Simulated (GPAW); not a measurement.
Runs of GPAW 26.7.0 on Se. Symmetry: P3_121, No. 152, trigonal system. Conventional cell: a = 4.366 Å, b = 4.366 Å, c = 4.954 Å, α = 90.00°, β = 90.00°, γ = 120.00°. Se (site symmetry 2) is surrounded by 2 Se at 2.37 Å. 

```csv
task,level,potentials or basis,cell,k mesh,smearing,maxiter,optimizer,fmax,max steps,convergence,other keys,gap on the mesh (eV),pressure (GPa),relaxed volume (Å³/atom),largest force (eV/Å)
single point,PBE,"GPAW PAW data sets (gpaw-data 1.2.1), pw",as given,7 × 7 × 6,gaussian 0.029 eV,150,-,-,-,-,-,1.21,2.8,-,0.42
relaxation of cell and atoms,PBEsol+D3(BJ),"PAW data sets generated in the run's folder for this functional, pw",relaxed,7 × 7 × 6,fermi-dirac 0.05 eV,150,BFGS,0.01 eV/Å,60,density=1e-05 forces=0.0001,-,0.79,0.0,(b),-
relaxation of cell and atoms,PBE+D4,"GPAW PAW data sets (gpaw-data 1.2.1), pw",relaxed,7 × 7 × 6,fermi-dirac 0.05 eV,150,LBFGS,0.02 eV/Å,40,density=1e-05 forces=0.0001,-,0.92,0.0,(a),0.01
relaxation of cell and atoms,BLYP+D4,"PAW data sets generated in the run's folder for this functional, pw",relaxed,7 × 7 × 6,fermi-dirac 0.05 eV,150,LBFGS,0.02 eV/Å,100,density=1e-05 forces=0.0001,-,0.91,0.0,25.14,0.01
single point,PBE,"GPAW PAW data sets (gpaw-data 1.2.1), pw",as given,9 × 9 × 7,fermi-dirac 0.05 eV,100,-,-,-,-,"several, not listed",1.21,2.8,-,0.42
relaxation of cell and atoms,PBEsol+D4,"PAW data sets generated in the run's folder for this functional, pw",relaxed to -1 GPa,7 × 7 × 6,fermi-dirac 0.05 eV,150,FIRE,0.02 eV/Å,100,density=1e-05 forces=0.0001,-,0.87,-0.9,-,0.01
relaxation of cell and atoms,BLYP+D3(BJ),"PAW data sets generated in the run's folder for this functional, pw",relaxed to -2 GPa,7 × 7 × 6,fermi-dirac 0.05 eV,150,FIRE,0.02 eV/Å,60,density=1e-05 forces=0.0001,-,0.92,-2.0,-,-
relaxation of cell and atoms,PBE+D3(BJ),"GPAW PAW data sets (gpaw-data 1.2.1), pw",relaxed,7 × 7 × 6,fermi-dirac 0.05 eV,150,FIRE,0.05 eV/Å,60,density=1e-05 forces=0.0001,-,0.90,-0.2,24.59,0.04
relaxation of cell and atoms,revTPSS+D3(BJ),"GPAW PAW data sets (gpaw-data 1.2.1), pw",relaxed,5 × 5 × 4,fermi-dirac 0.05 eV,150,BFGS,0.05 eV/Å,40,-,-,0.96,0.0,23.20,0.01
single point,PBE,"GPAW PAW data sets (gpaw-data 1.2.1), pw",as given,7 × 7 × 6,gaussian 0.03 eV,150,-,-,-,-,-,1.21,2.8,-,0.42
single point,PBE,"GPAW PAW data sets (gpaw-data 1.2.1), pw",as given,7 × 7 × 6,gaussian 0.028 eV,150,-,-,-,-,-,1.21,2.8,-,0.42
```

Alike in all rows: no spin polarisation; cutoff (eV) 600.

Task: Fill in the values left out.

Result: (a) 24.30; (b) 22.32.

Caveats: an odd mesh through Γ misses points on the zone boundary, where band edges often lie; the real-space grid changes only in steps as the cell moves (some runs); the volume moved by over 15 % at a fixed basis, so the end points are rough (some runs); the volume moved by -18 % from the deposited cell, more than functionals usually miss (some runs); the volume moved by -11 % from the deposited cell, more than functionals usually miss (some runs); the PAW data sets were made with another functional, which shifts forces and pressure a little (some runs); the volume moved by -15 % from the deposited cell, more than functionals usually miss (some runs).

A k mesh can miss the band edges, and the runs leave out spin-orbit coupling on Se.

Cost: 11 timed runs behind this (inputs of 3 atoms) needed 48 s to 35 min of wall time each (median 10 min), on one thread of various Arm Neoverse processors. Among them: PBE single point (4 runs), 48 s to 1.7 min each; PBEsol+D3(BJ) cell relaxation, 7.8 min; PBE+D4 cell relaxation, 11 min; PBE+D3(BJ) cell relaxation, 13 min; PBEsol+D4 cell relaxation, 22 min; revTPSS+D3(BJ) cell relaxation, 35 min. This isn't a like-for-like benchmark. The hosts were shared with other jobs, which can slow a run.
